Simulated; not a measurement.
AgF: levels with and without spin–orbit coupling

```xyz
2
Lattice="0.0000 2.4600 2.4600 2.4600 0.0000 2.4600 2.4600 2.4600 0.0000" Properties=species:S:1:pos:R:3 pbc="T T T"
Ag    0.0000    0.0000    0.0000
F     2.4600    2.4600    2.4600
```

Atoms are numbered in the order listed.

The conventional cell has a = 4.920 Å, b = 4.920 Å, c = 4.920 Å, α = 90.00°, β = 90.00°, γ = 90.00°. Ag (atom 1) has 6 F at 2.46 Å as nearest neighbours. Around F (atom 2) lie 6 Ag at 2.46 Å.

The cell is COD entry 1010042, as deposited and not checked against the literature; nothing was relaxed. It is an old determination, and later ones may differ.

Methods: DFT, PBE, all-electron LAPW, scalar-relativistic; DFT, PBE, all-electron LAPW, Dirac equation with spin-orbit coupling.

Settings: a Γ-centred 11×11×11 k mesh, Fermi–Dirac smearing of 0.02 eV, basis error target 1 meV/atom, no spin polarisation.

Levels between -6 and 4 eV, each run counted from its own valence-band top where it has a gap, else its Fermi level. Scalar levels are listed once for both spins; with the coupling every spinor state is counted. Levels near the edges of the range can cross them.

Problem. At Γ (0.000, 0.000, 0.000) the scalar-relativistic levels are -3.36 (×3), -1.92 (×3), -1.55 (×2), -0.52. What are they with spin–orbit coupling?

Solution. -3.44 (×2), -3.37 (×4), -2.18 (×4), -1.74 (×2), -1.47 (×4), -0.55 (×2).

Problem. At L (0.500, 0.500, 0.500) the scalar-relativistic levels are -5.45, -4.55 (×2), -1.34 (×2), -1.24, -0.03 (×2). What are they with spin–orbit coupling?

Solution. -5.49 (×2), -4.61 (×2), -4.58 (×2), -1.51 (×2), -1.48 (×2), -1.11 (×2), -0.03 (×2), -0.02 (×2).

Problem. At W (0.500, 0.250, 0.750) the scalar-relativistic levels are -4.54, -4.38 (×2), -1.55 (×2), -1.45, -1.10, -0.44. What are they with spin–orbit coupling?

Solution. -4.57 (×2), -4.41 (×2), -4.41 (×2), -1.76 (×2), -1.74 (×2), -1.34 (×2), -1.01 (×2), -0.43 (×2).

Of two timed runs behind this (inputs of 2 atoms), the shorter needed 20 s of wall time and the longer 1.8 min, on one thread of Intel Xeon Platinum 8259CL (Skylake/Cascade Lake), where recorded. Some hosts were shared with other jobs. The program was a development build.
